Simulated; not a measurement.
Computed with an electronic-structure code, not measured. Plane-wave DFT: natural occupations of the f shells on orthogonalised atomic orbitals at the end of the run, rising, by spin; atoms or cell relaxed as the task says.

```
cell
1.0
     4.1459   -4.1459    0.0000
     4.1459    4.1459    0.0000
     0.0000    0.0000    8.1851
Eu Rh Al Si
2 2 8 4
Direct
  0.0000 0.0000 0.5000
  0.5002 0.4959 0.0012
  0.4934 0.5089 0.4971
  0.0000 0.0000 0.0000
  0.7598 0.2428 0.1701
  0.2502 0.7556 0.1707
  0.7525 0.7463 0.1716
  0.2352 0.2457 0.1705
  0.7517 0.2511 0.8226
  0.2511 0.7486 0.8290
  0.7576 0.7551 0.8349
  0.2491 0.2442 0.8265
  0.0000 0.5000 0.3585
  0.5000 0.0000 0.3585
  0.0000 0.5000 0.6415
  0.5000 0.0000 0.6415
```

Starting moments (μB): Eu number 1 7.35, Eu number 2 7; others 0.

| quantity | value |
| --- | --- |
| cell charge | 0 e |
| spin | collinear |
| scf start | atoms |
| lower state search | off |
| functional | PBEsol |
| wave cutoff | 420 eV |
| k mesh | 4, 4, 3 |
| k shift | 0.5, 0.5, 0 mesh steps |
| gaussian smearing | 0.05 eV |
| task | relax atoms |

How are the f shells occupied at the end?



```tsv
shell atom	shell element	shell spin	shell occupation 1 (e)	shell occupation 2 (e)	shell occupation 3 (e)	shell occupation 4 (e)	shell occupation 5 (e)	shell occupation 6 (e)	shell occupation 7 (e)
1	Eu	up	0.95	0.96	0.96	0.96	0.97	0.97	0.98
1	Eu	down	0	0	0.01	0.01	0.01	0.01	0.01
15	Eu	up	0.94	0.95	0.96	0.96	0.96	0.96	0.98
15	Eu	down	0	0	0.01	0.01	0.01	0.01	0.01
```

Caveats: 4f shell without a U, which puts 4f levels too near the Fermi level; occupations loosely converged; open f or d shells may hold a state above the lowest; the supercell is small; state may not be the lowest.

Wall-clock times: PBEsol single point (16 atoms), 3.7 s; PBEsol cell relaxation (8 atoms), 15 s; PBEsol relaxation (16 atoms), 6.8 min. They ran on 8 threads of AMD EPYC 9R45 (Zen 5). Launch command: `dft run input.yaml --threads 8 --pin off --max-ram 14336MiB --backend cpu --events-out ev --progress --plain --runs-dir out`. The times give a sense of scale, and aren't a controlled comparison. The hosts were shared, so the times are rough. The program was a development build.
